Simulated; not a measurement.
**OsSi: how the free axis answers a strain**

OsSi, Pm-3m, a = 2.936 Å. The structure is a Materials Project entry; whether it is the stable form wasn't checked. The program: r2SCAN, PAW, 500 eV, Γ-centred 14×14×14 mesh on 2 atoms, Gaussian smearing 0.10 eV; no spin polarisation. Series: uniaxial strain along c, with a, b and atoms relaxed; x is the strain in per cent. y is the change of a in per cent of 2.936 Å.

```tsv
x (%)	y (%)
-6.0	?
-4.0	0.88
-2.0	0.44
0.0	0.00
2.0	-0.41
4.0	-0.81
6.0	-1.21
```

Problem. Fit y = c1 x + c2 x² to the other rows, say what c1 measures, and predict the missing y.

Solution. Least squares on the rows shown. y = −0.2123 x + 0.001923 x². So −c1 = 0.212 is Poisson's ratio for this pair of axes. At x = -6.0 the fit asked for gives 1.34 %. The run gave 1.35 %, so the fit is 0.01 % too low, within twice the rms miss on the fitted rows (0.006 %).

Spin–orbit coupling is left out, which can shift energies with elements as heavy as these.

Wall times with 2 atoms in the input, where recorded: r2SCAN single point, 6.6 s; r2SCAN cell relaxation (6 runs), 35 to 38 s each. They ran on one thread (processor not recorded). Each time covers all that its run computed. The program was a development build.
